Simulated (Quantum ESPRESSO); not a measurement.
The system is CsCaF3.

```xyz
5
Lattice="4.5205 0.0000 0.0000 0.0000 4.5205 0.0000 0.0000 0.0000 4.5205" Properties=species:S:1:pos:R:3 pbc="T T T"
Cs    0.0000    0.0000    0.0000
Ca    2.2603    2.2603    2.2603
F     2.2603    2.2603    0.0000
F     2.2603    0.0000    2.2603
F     0.0000    2.2603    2.2603
```

The cell comes from a database or a generator and needn't be the stable form of this composition.

Program: Quantum ESPRESSO 7.5. Alike in all runs: no spin polarisation; cell as given; smearing fermi-dirac 0.05 eV. Hardware: 2 MPI ranks on Intel(R) Xeon(R) 6975P-C (Granite Rapids), on a shared host.

**Question.** Order these runs on this cell by their wall time, lowest first.
A. task band structure; level PBEsol; potentials or basis GBRV 1.5 PBEsol; k mesh 6 × 6 × 6; cutoff (eV) 612; SCF threshold 1e-09 Ry
B. task single point; level PBE; potentials or basis SSSP 1.3 efficiency PBE; k mesh 6 × 6 × 6; cutoff (eV) 748; SCF threshold 1e-09 Ry
C. task band structure; level r2SCAN; potentials or basis SG15 PBE 1.2; k mesh 4 × 4 × 4; cutoff (eV) 1197; SCF threshold 1e-08 Ry; symmetry off

**Answer.** B (36 s), A (73 s), C (490 s).
